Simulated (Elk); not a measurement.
Here is an Elk 11.2.3 (patched build) calculation.

The input elk.in:

```
tasks
  0
  21
  10

xctype
  20

rgkmax
  10.0

gmaxvr
  20.0

lmaxapw
  10

lmaxo
  10

nrmtscf
  1.5

nxlo
  2

lorbcnd
  .true.

nempty
  8

epspot
  1e-06

epsengy
  1e-05

maxscl
  120

stype
  3

swidth
  0.001837466

wplot
  200 100 1
  -0.6 0.5

plot1d
  8 80
  0.0 0.0 0.0
  0.5 0.0 0.0
  0.3333333333 0.3333333333 0.0
  0.0 0.0 0.0
  0.0 0.0 0.5
  0.5 0.0 0.5
  0.3333333333 0.3333333333 0.5
  0.0 0.0 0.5

sppath
  './'

avec
  5.04556875275 0.00000000000 0.00000000000
  -2.52278437638 4.36959071641 0.00000000000
  0.00000000000 0.00000000000 9.75975513229

atoms
  1
  'Zn.in'
  2
  0.6666666667 0.3333333333 0.7500000000   0.000 0.000 0.000
  0.3333333333 0.6666666667 0.2500000000   0.000 0.000 0.000

ngridk
  8 8 4
```

Contents of Zn.in:

```
 'Zn'                                       : spsymb
 'zinc'                                     : spname
  -30.0000                                  : spzn
   119233.3130                              : spmass
  0.365148E-06    2.3100    37.9880    500    : rminsp, rmt, rmaxsp, nrmt
  10                                        : nstsp
   1   0   1   2.00000  T                   : nsp, lsp, ksp, occsp, spcore
   2   0   1   2.00000  T
   2   1   1   2.00000  T
   2   1   2   4.00000  T
   3   0   1   2.00000  T
   3   1   1   2.00000  F
   3   1   2   4.00000  F
   3   2   2   4.00000  F
   3   2   3   6.00000  F
   4   0   1   2.00000  F
   1                                        : apword
    0.1500   0  F                           : apwe0, apwdm, apwve
   0                                        : nlx
   5                                        : nlorb
   0   2                                    : lorbl, lorbord
    0.1500   0  F                           : lorbe0, lorbdm, lorbve
    0.1500   1  F
   1   2                                    : lorbl, lorbord
    0.1500   0  F                           : lorbe0, lorbdm, lorbve
    0.1500   1  F
   2   2                                    : lorbl, lorbord
    0.1500   0  F                           : lorbe0, lorbdm, lorbve
    0.1500   1  F
   1   2                                    : lorbl, lorbord
    0.1500   0  F                           : lorbe0, lorbdm, lorbve
   -3.0221   0  T
   2   2                                    : lorbl, lorbord
    0.1500   0  F                           : lorbe0, lorbdm, lorbve
   -0.3778   0  T
```

Potentials or basis: APW+lo converged.

Launch:

```sh
$ OMP_NUM_THREADS=2 elk
```

Question: Estimate the band gap along the path.

Answer: None (metal or under the smearing width).

Question: What does it give for the density of states at the Fermi level?

Answer: 0.52 states/eV per cell.

States per cell in windows of 1 eV (zero at the Fermi level; states under -8 eV left out):
| from (eV) | total | Zn1_d | Zn2_d | Zn1_p | Zn2_p | Zn1_s | Zn2_s |
| --- | --- | --- | --- | --- | --- | --- | --- |
| -8.0 | 15.82 | 7.46 | 7.46 | 0.05 | 0.05 | 0.06 | 0.06 |
| -7.0 | 2.54 | 1.15 | 1.15 | 0.01 | 0.01 | 0.04 | 0.04 |
| -6.0 | 0.41 | 0.07 | 0.07 | 0.02 | 0.02 | 0.05 | 0.05 |
| -5.0 | 0.51 | 0.05 | 0.05 | 0.04 | 0.04 | 0.07 | 0.07 |
| -4.0 | 0.64 | 0.04 | 0.04 | 0.06 | 0.06 | 0.08 | 0.08 |
| -3.0 | 0.55 | 0.03 | 0.03 | 0.07 | 0.07 | 0.06 | 0.06 |
| -2.0 | 0.65 | 0.03 | 0.03 | 0.09 | 0.09 | 0.06 | 0.06 |
| -1.0 | 0.62 | 0.03 | 0.03 | 0.09 | 0.09 | 0.05 | 0.05 |
| 0.0 | 0.18 | 0.01 | 0.01 | 0.03 | 0.03 | 0.01 | 0.01 |
| 1.0 | 0.77 | 0.04 | 0.04 | 0.08 | 0.08 | 0.10 | 0.10 |
| 2.0 | 0.93 | 0.05 | 0.05 | 0.12 | 0.12 | 0.09 | 0.09 |
| 3.0 | 0.73 | 0.03 | 0.03 | 0.10 | 0.10 | 0.06 | 0.06 |
| 4.0 | 0.71 | 0.03 | 0.03 | 0.10 | 0.10 | 0.06 | 0.06 |
| 5.0 | 0.78 | 0.04 | 0.04 | 0.12 | 0.12 | 0.06 | 0.06 |
| 6.0 | 0.68 | 0.03 | 0.03 | 0.10 | 0.10 | 0.04 | 0.04 |
| 7.0 | 1.07 | 0.05 | 0.05 | 0.17 | 0.17 | 0.06 | 0.06 |

Caveat: some core charge leaks from the spheres.

Time and hardware: the Elk run behind this (2 atoms in its input) took 52 s of wall time on 2 threads of Arm Neoverse V1. The host was shared with other jobs.
